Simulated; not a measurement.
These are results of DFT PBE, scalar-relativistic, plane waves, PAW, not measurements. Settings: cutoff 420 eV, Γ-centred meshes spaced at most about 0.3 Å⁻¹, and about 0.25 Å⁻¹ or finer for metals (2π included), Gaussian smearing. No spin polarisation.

Each guess is relaxed in cell and atoms at zero pressure, on a coarse mesh first where it starts far from rest and then on a converged one. The steps can't lower the symmetry of the start, but it can rise. Energies are static (0 K, no zero-point motion).

This guess for Re₃B isn't its lowest structure:

```
Re B
1.0
     0.00000    3.04196    3.04196
     3.04196    0.00000    3.04196
     3.04196    3.04196    0.00000
Re B
3 1
Cartesian
  1.5210 1.5210 1.5210
  4.5629 4.5629 4.5629
  3.0420 3.0420 3.0420
  0.0000 0.0000 0.0000
```

Question: What does it relax into?

Answer: Fm-3m at 14.1 Å³/atom → Fm-3m (BiF3 (D0_3) type) at 13.3 Å³/atom. Conventional cell: a = 5.977 Å. Around Re on a site of symmetry -43m lie 4 B at 2.59 Å, 4 Re at 2.59 Å and 6 Re at 2.99 Å; Re on a site of symmetry m-3m has 8 Re at 2.59 Å and 6 B at 2.99 Å; B is surrounded by 8 Re at 2.59 Å and 6 Re at 2.99 Å.

```
CELL_PARAMETERS angstrom
0.00000 2.98839 2.98839
2.98839 0.00000 2.98839
2.98839 2.98839 0.00000
ATOMIC_POSITIONS crystal
Re 0.25000 0.25000 0.25000
Re 0.75000 0.75000 0.75000
Re 0.50000 0.50000 0.50000
B 0.00000 0.00000 0.00000
```

Question: How far does this end lie above the lowest form of Re₃B relaxed in the same way, and what is that form?

Answer: It lies 0.88 eV/atom above the lowest of the 7 forms computed, a structure that the Crystallography Open Database (COD) lists. Space group Cmcm (No. 63), orthorhombic, a = 2.904 Å, b = 9.396 Å, c = 7.341 Å. Re on a site of symmetry m2m is surrounded by 2 B at 2.22 Å, 12 Re at 2.79–3.05 Å and 1 B at 3.02 Å; Re on a site of symmetry m is surrounded by 2 B at 2.25 Å, 1 B at 2.58 Å and 11 Re at 2.68–3.05 Å; B has 6 Re at 2.22–2.25 Å and 2 Re at 2.58 Å. That form has 12.5 Å³/atom and no gap on its mesh, nor has the guess's end. Counting Re atoms around B (those within 1.25 times the shortest such distance or 1.15 times the sum of covalent radii; a plus sign parts nearer from farther groups), the guess's end has B 8+6 and the lowest form has B 6+2.

These runs have no spin–orbit coupling, which can matter for Re. Some types were kept out of the candidates beforehand, so the set may lack a known form.
